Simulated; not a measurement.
ZrB: one input, then a changed one

The geometry is COD entry 9008776, unchecked; take it as a test cell. The listed cell was then made from it by scaling, straining or moving an atom.

First run: DFT, r2SCAN, all-electron LAPW, scalar-relativistic.

Command: `dft run input.yaml --threads 1 --pin off --max-ram 2048MiB --backend cpu --events-out ev --progress --plain --runs-dir out` The run took 42 s on 1 thread of Arm Neoverse V2 (shared host).

```yaml
crystal:
  lattice:
    - [0.0, 2.3854164456, 2.3854164456]
    - [2.3854164456, 0.0, 2.3854164456]
    - [2.3854164456, 2.3854164456, 0.0]
  atoms:
    - { symbol: Zr, position: [0.0, 0.0, 0.0] }
    - { symbol: B, position: [0.5, 0.5, 0.5] }
kpoints:
  mp_grid: { grid: [12, 12, 12] }
scf:
  occupations: { method: fermi_dirac, width: 0.05 }
hamiltonian:
  xc: r2scan
  pseudopotentials: { kind: all_electron, lapw: { basis_error: 0.001 } }
output:
  forces: true
  stress: true
relax:
  f_tol: 0.005
  max_steps: 80
  cell: {}
```

Result: converged; relaxed volume 14.813 Å³/atom; 31 SCF iterations in all.

Spin polarisation is left out, and whether a magnetic state lies lower isn't shown here.

The input is then changed:

```diff
@@ -12,5 +12,5 @@
   occupations: { method: fermi_dirac, width: 0.05 }
 hamiltonian:
-  xc: r2scan
+  xc: lda
   pseudopotentials: { kind: all_electron, lapw: { basis_error: 0.001 } }
 output:
```

(1) Predict the outcome of the changed run.

Answers

(1) It converged; relaxed volume 14.097 Å³/atom; 25 SCF iterations in all.
